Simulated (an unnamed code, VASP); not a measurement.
## VO2: VASP beside the unnamed code

INCAR

```
ALGO = Normal ; EDIFF = 1E-7
ENCUT = 520 ; GGA = PE
ISIF = 2 ; ISMEAR = -1
ISPIN = 2 ; LASPH = T
LCHARG = F ; LMAXMIX = 4
LORBIT = 11 ; LREAL = F
LWAVE = F ; MAGMOM = 2 0 0
NBANDS = 24 ; NELM = 100
PREC = Accurate ; SIGMA = 0.05
```

KPOINTS

```
k-points
0
Gamma
  10 10 6
```

The input POSCAR:

```
VO2
1.0
    2.5613438809     -1.5636751656      0.0000000000
    2.5613438809      1.5636751656      0.0000000000
   -1.5833649088      0.0000000000      4.8974338774
V O
1 2
Direct
    0.0000000000      0.0000000000      0.0000000000
    0.2616710000      0.2616710000      0.7989200000
    0.7383290000      0.7383290000      0.2010800000
```

File input.yaml:

```yaml
crystal:
  lattice:
    - [2.5613438809, -1.5636751656, 0.0]
    - [2.5613438809, 1.5636751656, 0.0]
    - [-1.5833649088, 0.0, 4.8974338774]
  atoms:
    - { symbol: V, position: [0.0, 0.0, 0.0], spin: 2.0 }
    - { symbol: O, position: [0.261671, 0.261671, 0.79892] }
    - { symbol: O, position: [0.738329, 0.738329, 0.20108] }
hamiltonian:
  xc: pbe
  pseudopotentials: { kind: paw }
magnetization:
  spin_polarized: true
kpoints:
  mp_grid: { grid: [10, 10, 6] }
scf:
  occupations: { method: fermi_dirac, width: 0.05 }
output:
  forces: true
  stress: true
  eigenvalues: true
```

Change from the starting cell: volume scaled by 1.06.

Alike in both runs: task single point; functional PBE; k mesh 10 × 10 × 6; occupations fermi-dirac, width 0.05 eV; collinear spin, ferromagnetic start.

```csv
,VASP,unnamed code
version,VASP 6.6.1,unnamed code
potentials or method,"VASP PAW PBE potentials, release 64 (V_sv, O)",unnamed-code PAW
plane-wave cutoff (eV),520,420
valence electrons in the cell,25,25
```

The unnamed code gave:

- gap on the k mesh at the Fermi level (eV): none
- pressure (GPa): -15.3
- largest component of the traceless stress (GPa): 6.46
- rms of the force components (eV/Å): 0.553
- net moment per atom (μB): 0.33
- size of the moment on the site where the two differ most (μB): 0.85

**Question.** What did VASP give for the same quantities?

**Answer.** gap on the k mesh at the Fermi level (eV): none; pressure (GPa): -14.7; largest component of the traceless stress (GPa): 6.10; rms of the force components (eV/Å): 0.528; net moment per atom (μB): 0.33; size of the moment on the site where the two differ most (μB): 1.06.

Site moments also hang on the region over which each program counts them. Atom by atom the forces differ by 0.027 eV/Å (rms over components). A gap of «none» marks a metal or a gap that the smearing closes. The functional is the same, so the differences come from potentials, cutoffs and numerics.

Caveats: semilocal functionals often make such compounds metallic where correlation or magnetic order opens a gap, which also shifts bond lengths; forces of over 1 eV/Å show positions far from the minimum, so gaps and moduli don't describe the material at rest; the pressure holds a Pulay correction of +0.7 GPa for the finite cutoff (unnamed code).

How long it took:

- unnamed code: 12 s of wall time on 1 thread of an Intel Xeon at 2.3 GHz, started by `dft run input.yaml --threads 1 --pin off --max-ram 3584MiB --backend cpu --events-out ev --progress --plain --runs-dir out`.

Each run was timed once on a host shared with other jobs, which can slow it. A run may also have computed things that aren't shown. The unnamed code was a development build. These times show the scale of the cost.
